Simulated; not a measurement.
## TlCl at 3 GPa: from Born charge to LO–TO splitting and polaron coupling

All numbers below come from an electronic-structure code, DFT PBE+D3(BJ), scalar-relativistic, plane waves, PAW. Cutoff 420 eV, 8×8×8 k-points (Γ-centred), fixed occupations. No spin polarisation. Phonons by linear response, acoustic sum rule imposed.

The cell, relaxed at 3 GPa:
```cif
data_structure
_symmetry_space_group_name_H-M 'P 1'
_symmetry_Int_Tables_number 1
_cell_length_a 4.3842
_cell_length_b 4.3842
_cell_length_c 4.3842
_cell_angle_alpha 60.000
_cell_angle_beta 60.000
_cell_angle_gamma 60.000
_cell_volume 59.59
loop_
_atom_site_label
_atom_site_type_symbol
_atom_site_fract_x
_atom_site_fract_y
_atom_site_fract_z
_atom_site_occupancy
Tl1 Tl 0.00000 0.00000 0.00000 1
Cl1 Cl 0.50000 0.50000 0.50000 1
```

Spin–orbit coupling is left out, which matters for heavy elements.

Linear response gives ν_TO = 106.4 cm⁻¹, Born charges ±1.917 e (positive on Tl) and ε∞ = 4.875. The primitive cell holds 59.586 Å³, and the masses are 204.380 and 35.450 amu.

Q: Find ν_LO and the static dielectric constant.

A: The long-wave field adds a restoring force: ω_LO² − ω_TO² = Z*²e²/(ε_vac ε∞ μV). In these units ν_LO² − ν_TO² = 4.92064×10⁷ Z*²/(μ V ε∞) cm⁻², with μ = m₁m₂/(m₁ + m₂) = 30.210 amu: 20618 cm⁻². So ν_LO = √(106.4² + 20618) = 178.7 cm⁻¹, and the run gives 178.7. Lyddane–Sachs–Teller then gives ε0 = ε∞ (ν_LO/ν_TO)² = 13.75, against 13.75 in the run (it forms both from the same three quantities, so the match checks the arithmetic only). Between ν_TO and ν_LO the dielectric function is negative and an undamped crystal reflects fully: a reststrahlen band from 56.0 to 94.0 μm.

Q: What do the Clausius–Mossotti polarisability and the Szigeti charge come to?

A: With the Lorentz local field, α = (3V/4π)(ε∞ − 1)/(ε∞ + 2) = 8.02 Å³ for the pair, and e_S = 3Z*/(ε∞ + 2) = 0.84 e. The Born charge includes the electrons' response to the dipole's own local field, and e_S takes that enhancement out. The Lorentz field assumes point-like polarisable ions, a poor picture once ε∞ is this large, since the electron clouds then overlap or are shared, so both numbers are formal here.

Q: How strongly does a slow electron couple to the LO mode?

A: For one isotropic parabolic band, Fröhlich's constant is α_F = (1/ε∞ − 1/ε0) √(m* Ry/ħω_LO), with Ry = 13.606 eV, ħω_LO = 22.2 meV and m* in free-electron masses: α_F = 0.1324 × 24.78 × √m* = 3.28 √m*. The band mass isn't part of this run; for m* = 0.1, 0.3 and 1 it gives 1.04, 1.80, 3.28. In weak coupling the polaron lies α_F ħω_LO below the band edge (40 meV at m* = 0.3) with a mass m*(1 + α_F/6); past α_F of about 5 or 6 that expansion fails. A semilocal functional's ε∞ tends to be too large, which taken alone lowers α_F.

This rock-salt form isn't the usual stable structure of the compound at low pressure.

The PBE+D3(BJ) phonon run behind this took 30 s of wall time on one thread (processor not recorded). The program was a development build.
